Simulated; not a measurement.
# Quadrupolar parameters in La3AgGeS7

The cell is a computed structure from the Materials Project (it need not be an observed phase), taken as it stands.

```
CELL_PARAMETERS angstrom
10.52249 0.00000 0.00000
-5.26125 9.11275 0.00000
0.00000 0.00000 5.89844
ATOMIC_POSITIONS crystal
La 0.64096 0.76539 0.45667
La 0.87557 0.64096 0.95667
La 0.76539 0.12442 0.95667
La 0.12442 0.35904 0.45667
La 0.23461 0.87557 0.45667
La 0.35904 0.23461 0.95667
Ag 0.00000 0.00000 0.89862
Ag 0.00000 0.00000 0.39862
Ge 0.33333 0.66667 0.04077
Ge 0.66667 0.33333 0.54077
S 0.66667 0.33333 0.16612
S 0.33333 0.66667 0.66612
S 0.17436 0.90881 0.94271
S 0.10937 0.58745 0.19128
S 0.47808 0.89063 0.19128
S 0.89063 0.41255 0.69128
S 0.82564 0.09119 0.44271
S 0.26554 0.17436 0.44271
S 0.41255 0.52192 0.19128
S 0.90881 0.73446 0.44271
S 0.52192 0.10937 0.69128
S 0.73446 0.82564 0.94271
S 0.09119 0.26554 0.94271
S 0.58745 0.47808 0.69128
```

Atom numbers follow the list; atoms alike are taken as one site, whose name carries the number of the first.

Computed with an electronic-structure code: DFT, PBE, plane waves and PAW, scalar-relativistic, 420 eV cutoff, Γ-centred 3×3×5 k-points, Fermi–Dirac smearing 0.02 eV.

C_Q = eQV_zz/h, which is 24.18 MHz for Q = 1 b and V_zz = 10²¹ V/m²; η = (V_xx − V_yy)/V_zz. Directions are in the Cartesian axes of the cell vectors above, for the atom listed; none is given where the gradient is under 0.02 or η is above 0.95.

| site | first atom | first shell | V_zz (10²¹ V/m²) | η | direction of V_zz (x, y, z) |
| --- | --- | --- | --- | --- | --- |
| La | 1 | 8 S at 2.94–3.15 Å | 6.70 | 0.99 | – |
| Ag | 7 | 3 S at 2.47 Å | 12.88 | 0.00 | 0.00 0.00 1.00 |
| Ge | 9 | 4 S at 2.21–2.25 Å | -2.16 | 0.00 | 0.00 0.00 1.00 |
| S11 | 11 | 1 Ge at 2.21 Å; also 3 La at 3.12 Å | 14.24 | 0.00 | 0.00 0.00 1.00 |
| S13 | 13 | 1 Ag at 2.47 Å; also 4 La at 2.98–3.15 Å | 4.37 | 0.42 | 0.94 -0.32 0.15 |
| S14 | 14 | 1 Ge at 2.25 Å; also 3 La at 2.94–3.11 Å | 13.79 | 0.06 | 0.86 0.31 -0.41 |

An axis of threefold or higher order runs through Ag, Ge and S11, so V_zz lies along it and η is zero. At S13 V_zz points along its bond to Ag (within 3°). At S14 V_zz points along its bond to Ge (within 2°).

Without spin–orbit coupling (the program notes it for Ag and La) the gradients can shift by some per cent, and by up to a factor of two, as the program warns. Where η is near 1 the sign of V_zz means little.

The run behind this (24 atoms in its input) needed 2.6 min of wall time on one thread of Arm Neoverse V1. Launch command: `dft run input.yaml --threads 1 --pin off --max-ram 2560MiB --backend cpu --events-out ev --progress --plain --runs-dir out`. The host was shared with other jobs. The program was a development build.
